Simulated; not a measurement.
## Rb4CdCl6: field gradients at two levels of theory

Cell: a computed structure from the Materials Project (it need not be an observed phase), taken as it stands.

Space group R-3c:H (No. 167); a = 12.5006, c = 15.6132 Å, γ = 120.00°.

| site | Wyckoff | site symmetry | x | y | z |
| --- | --- | --- | --- | --- | --- |
| Rb1 | 6a | 32 | 0.0000 | 0.0000 | 0.7500 |
| Rb3 | 18e | .2 | 0.6667 | 0.7097 | 0.5833 |
| Cd | 6b | -3. | 0.0000 | 0.0000 | 0.5000 |
| Cl | 36f | 1 | 0.5089 | 0.1457 | 0.4322 |

One atom of each set is listed; the run and its k-mesh use a cell of 22 atoms with edges of 8.90, 8.90, 8.90 Å.

First run. Level of theory: DFT, PBE, plane waves and PAW, scalar-relativistic, 420 eV cutoff, Γ-centred 3×3×3 k-points, Fermi–Dirac smearing 0.02 eV.

```tsv
site	V_zz (10²¹ V/m²)	η
Rb1	-5.57	0.00
Rb3	-2.86	0.10
Cd	-0.035	0.00
Cl	7.01	0.13
```

Second run. The same atoms and settings, except that the gradients are read without the response of the frozen cores to their surroundings (frozen_core: stored), which the first run includes.

Q: What does the second run give?

A: 

```
site    V_zz     η  change of V_zz
 Rb1   -5.41  0.00           +0.16
 Rb3   -2.78  0.10           +0.08
  Cd  -0.053  0.00           -0.02
  Cl    6.91  0.13           -0.10
```

The largest change of V_zz is on Rb1, from -5.57 to -5.41. In per cent, |V_zz| changes by -3 on Rb, -1 on Cl (all sites that start above 0.5).

Without spin–orbit coupling (the program notes it for Cd and Rb) the gradients can shift by some per cent, and by up to a factor of two, as the program warns.

Of two timed runs behind this (inputs of 22 atoms), the shorter took 42 s of wall time and the longer 46 s, on one thread of Arm Neoverse V2. Launch command: `dft run input.yaml --threads 1 --pin off --max-ram 2560MiB --backend cpu --events-out ev --progress --plain --runs-dir out`. The hosts were shared, and the program was a development build.
